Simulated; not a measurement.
## Spin-resolved density of states of GaFe3 (Pm-3m)

```
Ga Fe
1.0
     3.70100    0.00000    0.00000
     0.00000    3.70100    0.00000
     0.00000    0.00000    3.70100
Ga Fe
1 3
Direct
  0.00000 0.00000 0.00000
  0.00000 0.50000 0.50000
  0.50000 0.00000 0.50000
  0.50000 0.50000 0.00000
```

The geometry is a structure as deposited in COD, held fixed and not relaxed.

Settings: PBE, 9×9×9 k mesh, Fermi–Dirac smearing of 0.03 eV. LAPW is all-electron LAPW. Site moments are integrated in spheres about the atoms. Start moments (μB): Fe2 2.4, Fe3 2.4, Fe4 2.4.

Question: Give the density of states by spin, smoothed by a Gaussian of 0.15 eV.

Answer: 
| E − E_F (eV) | majority (states/eV/cell) | minority (states/eV/cell) |
| --- | --- | --- |
| -7.00 | 0.47 | 0.39 |
| -6.75 | 0.08 | 0.30 |
| -6.50 | 0.01 | 0.12 |
| -6.25 | 0.08 | 0.02 |
| -6.00 | 0.18 | 0.06 |
| -5.75 | 0.29 | 0.16 |
| -5.50 | 0.44 | 0.23 |
| -5.25 | 0.80 | 0.31 |
| -5.00 | 1.28 | 0.43 |
| -4.75 | 0.99 | 0.60 |
| -4.50 | 0.99 | 0.75 |
| -4.25 | 1.75 | 0.73 |
| -4.00 | 1.71 | 0.67 |
| -3.75 | 3.33 | 0.81 |
| -3.50 | 3.74 | 0.85 |
| -3.25 | 3.06 | 0.73 |
| -3.00 | 4.11 | 0.67 |
| -2.75 | 3.58 | 0.81 |
| -2.50 | 4.35 | 1.28 |
| -2.25 | 4.06 | 2.83 |
| -2.00 | 4.33 | 3.50 |
| -1.75 | 6.02 | 1.90 |
| -1.50 | 5.93 | 3.27 |
| -1.25 | 4.19 | 3.05 |
| -1.00 | 2.52 | 2.41 |
| -0.75 | 2.30 | 2.92 |
| -0.50 | 2.44 | 3.75 |
| -0.25 | 1.32 | 2.39 |
| 0.00 | 0.41 | 1.36 |
| 0.25 | 0.30 | 1.33 |
| 0.50 | 0.53 | 2.28 |
| 0.75 | 0.86 | 4.12 |
| 1.00 | 0.92 | 5.66 |
| 1.25 | 0.84 | 5.04 |
| 1.50 | 0.73 | 4.51 |
| 1.75 | 0.64 | 3.52 |
| 2.00 | 0.57 | 1.29 |
| 2.25 | 0.54 | 0.55 |
| 2.50 | 0.53 | 0.93 |
| 2.75 | 0.54 | 1.50 |
| 3.00 | 0.55 | 1.21 |
| 3.25 | 0.49 | 0.88 |
| 3.50 | 0.39 | 0.70 |
| 3.75 | 0.34 | 0.67 |
| 4.00 | 0.34 | 0.67 |
| 4.25 | 0.39 | 0.65 |
| 4.50 | 0.47 | 0.52 |
Site moments (μB): Ga1 -0.15, Fe2 2.44, Fe3 2.44, Fe4 2.44. Cell moment 7.04 μB.

Question: How large is the spin polarisation of the states at the Fermi level?

Answer: (N↑ − N↓)/(N↑ + N↓) = -60 %, from 0.30 and 1.17 states/eV; these are averaged over the run's smearing, not the smoothing of the table, and they move with the mesh.

Löwdin populations of d and f shells (filled inner shells left out):

```json
{"shell": "Fe2 3d", "up": "4.65", "down": "2.16"}
{"shell": "Fe3 3d", "up": "4.65", "down": "2.16"}
{"shell": "Fe4 3d", "up": "4.65", "down": "2.16"}
```

The runs typed with the search for lower states off end where their start leads. The magnetic state is the one that this cell and start allow. It needn't be the compound's measured order, which may need a larger cell or be absent.

Cost: the run behind this (4 atoms in its input) took 32 s on 2 threads of Arm Neoverse V2, with a peak memory of 0.67 GiB. Launch command: `dft run input.yaml --threads 2 --pin off --max-ram 6144MiB --backend cpu --events-out ev --progress --plain --runs-dir out`. The host was shared, and the program was a development build.
